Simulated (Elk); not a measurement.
## Band structure of CuAu

```
Cu Au
1.0
     1.44306    0.83315    4.25617
    -1.44306    0.83315    4.25617
     0.00000   -1.66630    4.25617
Cu Au
1 1
Direct
  0.50000 0.50000 0.50000
  0.00000 0.00000 0.00000
```

Atom numbers follow the list: Cu1, Au2.

The conventional cell has a = 2.886 Å, b = 2.886 Å, c = 12.769 Å, α = 90.00°, β = 90.00°, γ = 120.00°. Cu (atom 1) has 6 Au at 2.70 Å and 6 Cu at 2.89 Å as nearest neighbours. Au (atom 2) has 6 Cu at 2.70 Å and 6 Au at 2.89 Å as nearest neighbours.

Structure from Materials Project entry mp-1225677 (possibly hypothetical), not relaxed further.

Spin–orbit coupling is left out, though it moves levels of the heavy atoms by tenths of an eV or more.

All numbers below come from Elk 11.2.3 with local patches, DFT, PBE, all-electron APW+lo, Dirac cores, scalar-relativistic bands.

The runs use a Γ-centred 12×12×12 k mesh, Fermi–Dirac smearing of 0.0272 eV, R·Kmax = 8 on the mean sphere radius, lmax = 10, no spin polarisation; no run of a second program bears this one out, and levels, gaps and moments can depend on Elk's basis and start.

Points in fractions of the reciprocal vectors of this cell: Γ (0, 0, 0), T (0.5, 0.5, 0.5), H2 (0.808, 0.192, 0.5), H0 (0.5, -0.192, 0.192), L (0.5, 0, 0), S0 (0.346, -0.346, 0), S2 (0.654, 0, 0.346), F (0.5, 0, 0.5). The path joins them by straight lines in the order Γ–T–H2–H0–L–Γ–S0–S2–F; legs that retrace an earlier one aren't tabulated. Energies are in eV from the Fermi level.

Task: Metal or insulator at this level of theory?

Result: No gap opens: metallic or semimetallic.

Task: Tabulate bands 21 to 27, counted from the lowest band of the run, along the path.

Result: 
```
k (1/Å)  point  band 21  band 22  band 23  band 24  band 25  band 26  band 27
   0.00      Γ    -2.11    -2.11    -1.49    -1.49    -0.05     4.63    14.59
   0.18           -2.13    -2.13    -1.57    -1.57    -0.89     5.73    14.66
   0.37           -2.21    -2.21    -2.17    -1.77    -1.77     7.96    14.81
   0.55           -2.60    -2.33    -2.33    -1.98    -1.98    10.50    14.96
   0.74      T    -2.67    -2.43    -2.43    -2.06    -2.06    12.38    14.54
   0.93           -2.44    -2.43    -2.39    -2.00    -1.98    12.56    14.27
   1.12           -2.45    -2.28    -2.24    -1.75    -1.74    12.56    12.72
   1.31           -2.47    -2.22    -2.06    -1.47    -1.33    10.21    10.68
   1.50           -2.42    -2.20    -1.81    -1.10    -0.80     7.90     8.57
   1.70           -2.19    -1.77    -1.62    -0.26     0.07     5.74     6.66
   1.89           -2.16    -1.64    -1.58     1.35     1.38     3.92     5.04
   2.08     H2    -2.15    -1.75    -1.65     2.45     2.68     3.58     4.00
   2.25           -2.10    -1.81    -1.66     2.24     2.64     3.64     5.01
   2.43           -2.10    -1.81    -1.66     2.24     2.64     3.64     5.01
   2.61     H0    -2.15    -1.75    -1.65     2.45     2.68     3.58     4.00
   2.82           -2.16    -1.78    -1.73     1.64     2.13     5.38     6.00
   3.03           -2.17    -1.81    -1.73     1.17     1.25     6.43     7.33
   3.23           -2.22    -1.92    -1.68     0.43     1.09     5.79     7.00
   3.44      L    -2.25    -1.99    -1.66     0.12     1.05     5.50     6.89
   3.66           -2.42    -1.99    -1.68    -1.07     2.81     4.68     8.21
   3.87           -2.66    -1.92    -1.82    -1.76     3.43     5.68     7.72
   4.08           -2.53    -2.13    -1.91    -1.75     2.69     6.06     8.61
   4.30           -2.36    -2.19    -2.01    -1.62     1.72     5.12    11.57
   4.51           -2.15    -2.08    -1.89    -1.53     0.62     4.73    14.28
   4.72      Γ    -2.11    -2.11    -1.49    -1.49    -0.05     4.63    14.59
   4.91           -2.13    -2.09    -1.84    -1.50     0.55     4.65    14.59
   5.10           -2.31    -2.17    -2.03    -1.53     1.70     4.73    12.90
   5.29           -2.46    -2.25    -1.92    -1.56     3.02     4.93    10.69
   5.48           -2.35    -2.31    -1.73    -1.56     4.39     5.34     8.55
   5.67           -2.34    -2.21    -1.50    -1.27     5.46     6.04     6.64
   5.85           -2.30    -2.07    -1.47    -0.36     4.90     5.18     7.34
   6.04           -2.23    -1.94    -1.56     0.89     3.84     3.95     7.17
   6.23     S0    -2.09    -1.82    -1.66     2.21     2.62     3.62     5.41
   6.40           -2.14    -1.80    -1.67     2.09     2.69     3.98     4.87
   6.57           -2.14    -1.80    -1.67     2.09     2.69     3.98     4.87
   6.73     S2    -2.09    -1.82    -1.66     2.21     2.62     3.62     5.41
   6.90           -1.94    -1.72    -1.63     1.49     2.63     3.96     4.66
   7.07           -1.78    -1.63    -1.57     0.44     2.67     2.69     5.91
   7.24           -1.57    -1.54    -1.52    -0.52     1.65     2.72     6.27
   7.40      F    -1.55    -1.50    -1.34    -1.13     1.21     2.73     6.32
```

Cost: the Elk run behind this (2 atoms in its input) took 3.8 min of wall time on one thread (processor not recorded).
